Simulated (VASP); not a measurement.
## BeNi under changes of volume

One of the cells (8.830 Å³/atom); the others are scaled copies at fixed shape and fractional positions:

```
CELL_PARAMETERS angstrom
2.60413 0.00000 0.00000
0.00000 2.60413 0.00000
0.00000 0.00000 2.60413
ATOMIC_POSITIONS crystal
Ni 0.50000 0.50000 0.50000
Be 0.00000 0.00000 0.00000
```

The cell comes from a database or a generator and needn't be the stable form of this composition.

```yaml
Program: VASP 6.6.1
Functional: PBE
Potentials_or_basis: VASP PAW PBE potentials, release 64 (Ni, Be)
Cutoff: 520 eV
k_mesh: 10 × 10 × 10
Occupations: fermi-dirac, width 0.05 eV
Spin: collinear spin, ferromagnetic start
Starting_moments: "[1.0, 0.0] μB"
```

```csv
volume (Å³/atom),energy over the lowest point (meV/atom),pressure (GPa)
8.137,?,?
8.311,25.77,14.8
8.484,12.43,10.0
8.830,0.00,1.7
9.003,0.01,-1.8
9.176,3.64,-4.9
```

What does the run at 8.137 Å³/atom give?

Energy over the lowest point 44.55 meV/atom; pressure 20.1 GPa.

Worked out: A Birch-Murnaghan fit of order 3 (a polynomial in V^(-2/3)) to the other rows has its minimum at 8.92 Å³/atom with B0 = V·E''(V) = 182 GPa and B' = 4.2. It gives 44.68 meV/atom at 8.137 Å³/atom, against the run's 44.55, and -dE/dV = 20.1 GPa, against 20.1.

Energies are extrapolated to zero smearing.

Time and hardware: 6 timed runs behind this (PBE equation of state; inputs of 2 atoms) took 21 to 29 s of wall time each (median 23 s), on one MPI rank of Intel Xeon Platinum 8488C (Sapphire Rapids). Launch command: `mpirun -np 1 vasp_std > vasp.out`. The hosts were shared with other jobs.
